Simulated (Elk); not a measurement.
**Dy: Kohn–Sham core eigenvalues**

```
CELL_PARAMETERS angstrom
3.64062 0.00000 0.00000
-1.82031 3.15287 0.00000
0.00000 0.00000 5.57644
ATOMIC_POSITIONS crystal
Dy 0.33333 0.66667 0.25000
Dy 0.66667 0.33333 0.75000
```

Atom numbers follow the list: Dy1, Dy2.

The cell is the one relaxed in the Materials Project (mp-88), not relaxed further here; entries there can be hypothetical.

Semilocal functionals without a Hubbard term describe localised f shells poorly; where the shell is localised, the real material differs.

Runs of this kind can end on a higher state of the open shell or of the magnetic order, so this needn't be the ground state of the method.

Level of theory: Elk 11.2.3 with local patches, DFT, PBE, all-electron APW+lo, Dirac cores, scalar-relativistic bands.

Sampling and basis: a Γ-centred 9×9×5 k mesh, Fermi–Dirac smearing of 0.0272 eV, R·Kmax = 8 on the mean sphere radius, lmax = 10, spin-polarised from start moments Dy1 up, Dy2 up, ending with a cell moment of 9.76 μB; no run of a second program bears this one out, and levels, gaps and moments can depend on Elk's basis and start.

Levels are Kohn–Sham eigenvalues in eV below the Fermi level. Cores are solved by the Dirac equation on point nuclei, without Breit or QED terms; the bands are scalar-relativistic. These are initial-state values: measured binding energies are usually larger (except deep s levels of the heaviest atoms), while splittings and shifts carry over better.

Q: List the core levels of Dy1.

A: 1s 53602.0, 2s 8920.4, 2p1/2 8483.0, 2p3/2 7682.7, 3s 1985.31, 3p1/2 1794.66, 3p3/2 1628.47, 3d3/2 1301.15, 3d5/2 1264.87, 4s 392.00, 4p1/2 316.78, 4p3/2 279.57, 4d3/2 155.77, 4d5/2 149.02.

Q: What are the spin–orbit splittings of the core shells of Dy1?

A: 2p 800.3 eV, 3p 166.2 eV, 3d 36.3 eV, 4p 37.2 eV, 4d 6.8 eV.

Time and hardware: the Elk run behind this (2 atoms in its input) took 4.7 min of wall time on one thread of Arm Neoverse V1. The command was `OMP_NUM_THREADS=1 elk`. The host was shared with other jobs, which can slow a run.
